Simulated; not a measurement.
Input and command of a plane-wave DFT calculation:

```yaml
crystal:
  lattice:
    - [4.1199823437, 0.0, 0.0]
    - [-2.0599911719, 3.5680093728, 0.0]
    - [0.0, 0.0, 5.7482878934]
  atoms:
    - { symbol: Sn, position: [0.3333333333, 0.6666666667, 0.25] }
    - { symbol: Sn, position: [0.6666666667, 0.3333333333, 0.75] }
    - { symbol: Ir, position: [0.0, 0.0, 0.0] }
    - { symbol: Ir, position: [0.0, 0.0, 0.5] }
basis:
  ecutwfc: 420
kpoints:
  mp_grid: { grid: [12, 12, 8] }
hamiltonian:
  xc: pbe
scf:
  occupations: { method: gaussian, width: 0.1 }
output:
  forces: true
  stress: true
  eigenvalues: true
relax:
  adjacent_minimum: "off"
  f_tol: 0.01
  max_steps: 30
  cell: { stress_tol: 0.1, fix: [volume] }
```

```bash
dft run input.yaml --threads 1 --pin off --max-ram 2560MiB --backend cpu --events-out ev --progress --plain --runs-dir out
```

Processor: Intel(R) Xeon(R) 6975P-C (Granite Rapids), 1 thread, on a host shared with other jobs.

Question: How long does it run, and how much memory does it take?

Answer: About 31 s on 1 thread of Intel(R) Xeon(R) 6975P-C (Granite Rapids) (shared host), peak memory 0.58 GiB. It solves 38 bands at 95 k points (the mesh reduced by the symmetry that the task leaves, which can be less than the crystal's) with about 1651 plane waves, in 26 SCF iterations over 4 ionic steps.
